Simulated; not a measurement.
**CaSi$_{2}$ under pressure**

The calculation used DFT PBE, scalar-relativistic, plane waves, PAW. Run with 420 eV cutoff, 12×12×10 k-mesh, Gaussian smearing of 0.10 eV, no spin polarisation.

Reference structure (relaxed):

```yaml
crystal:
  lattice:
    - [3.89385, 0.00000, 0.00000]
    - [-1.94693, 3.37218, 0.00000]
    - [0.00000, 0.00000, 4.92918]
  atoms:
    - { symbol: Ca, position: [0.00000, 0.00000, 0.00000] }
    - { symbol: Si, position: [0.33333, 0.66667, 0.41347] }
    - { symbol: Si, position: [0.66667, 0.33333, 0.58653] }
```

Cell and atoms are relaxed at each pressure within the symmetry of the start, at zero temperature, so transitions that lower the symmetry aren't seen. The k-mesh given is that at zero pressure and may differ at others. a, b and c are the lengths of the cell vectors above. 

```
P (GPa) V (Å³/atom) V/V0  a (Å) b (Å) c (Å)
     -2        22.44  1.040  3.920  3.920  5.059
      0        21.57  1.000  3.894  3.894  4.929
      2        20.85  0.966  3.871  3.871  4.819
      5        19.92  0.924  3.842  3.842  4.676
     10        18.66  0.865  3.810  3.810  4.453
     20        16.24  0.753  3.891  3.891  3.716
     40        14.21  0.659  3.812  3.812  3.388
```

(1) Does the structure keep its space group?

(2) Which cell vector or vectors give way most up to 40 GPa?

Results:

(1) No: P-3m1 (164) at -2 GPa, P-3m1 (164) at 0 GPa, P-3m1 (164) at 2 GPa, P-3m1 (164) at 5 GPa, P-3m1 (164) at 10 GPa, P6/mmm (191) at 20 GPa, P6/mmm (191) at 40 GPa.

(2) c: the changes are a -2.1 %, b -2.1 %, c -31.3 %.

Timing: 7 of the runs behind this (inputs of 3 atoms) took 23 to 56 s of wall time each (median 28 s), on one thread of Arm Neoverse V1 (where recorded). For example: PBE cell relaxation, 39 s. Some hosts were shared, so the times are rough. The program was a development build.
